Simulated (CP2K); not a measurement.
Runs of CP2K 2026.2 on BaO. Symmetry: Fm-3m, No. 225, cubic system. The conventional cell has a = 5.500 Å, b = 5.500 Å, c = 5.500 Å, α = 90.00°, β = 90.00°, γ = 90.00°. Around Ba (site symmetry m-3m) lie 6 O at 2.75 Å. O (site symmetry m-3m) is surrounded by 6 Ba at 2.75 Å. 

| level | potentials or basis | spin | k points reduced by the point group | soc after scf | gap on the mesh (eV) | pressure (GPa) |
| --- | --- | --- | --- | --- | --- | --- |
| PBE | GTH_POTENTIALS Ba GTH-PBE-q10, O GTH-PBE-q6; DZVP-MOLOPT-SR-GTH basis | off | yes | - | (a) | 5.6 |
| PBEsol | GTH_SOC_POTENTIALS Ba GTH-PBE-q10, O GTH-PBE-q6; DZVP-MOLOPT-SR-GTH basis | SOC, no magnetisation | - | yes | - | 2.6 |
| PBEsol | GTH_POTENTIALS Ba GTH-PBE-q10, O GTH-PBE-q6; DZVP-MOLOPT-SR-GTH basis | off | yes | - | 2.01 | 2.6 |
| PBE | GTH_SOC_POTENTIALS Ba GTH-PBE-q10, O GTH-PBE-q6; DZVP-MOLOPT-SR-GTH basis | SOC, no magnetisation | - | yes | - | 5.6 |

Alike in all rows: task band structure; cell as given; k mesh 8 × 8 × 8; smearing fermi-dirac 0.05 eV.

Q: Fill in the values left out.

A: (a) 2.09.

Caveats: the basis of atomic orbitals isn't converged, which shifts pressures, moduli and gaps; spin-orbit coupling is left out, which moves the levels of the heavy elements (some runs); the potentials were made for another functional, which shifts forces and pressure (some runs).

A k mesh can miss the band edges, and rows without SOC leave out spin-orbit coupling on Ba.

Wall time of the runs with 2 atoms in the input: PBEsol band structure, 32 s; PBE band structure, 35 s; PBEsol band structure with spin-orbit coupling, 41 s; PBE band structure with spin-orbit coupling, 45 s. They ran on one thread of Arm Neoverse V2. Launch command: `OMP_NUM_THREADS=1 cp2k.psmp -i bao_bands.inp -o bao_bands.out`. The times give a sense of scale, and aren't a controlled comparison. The hosts were shared, so the times are rough.
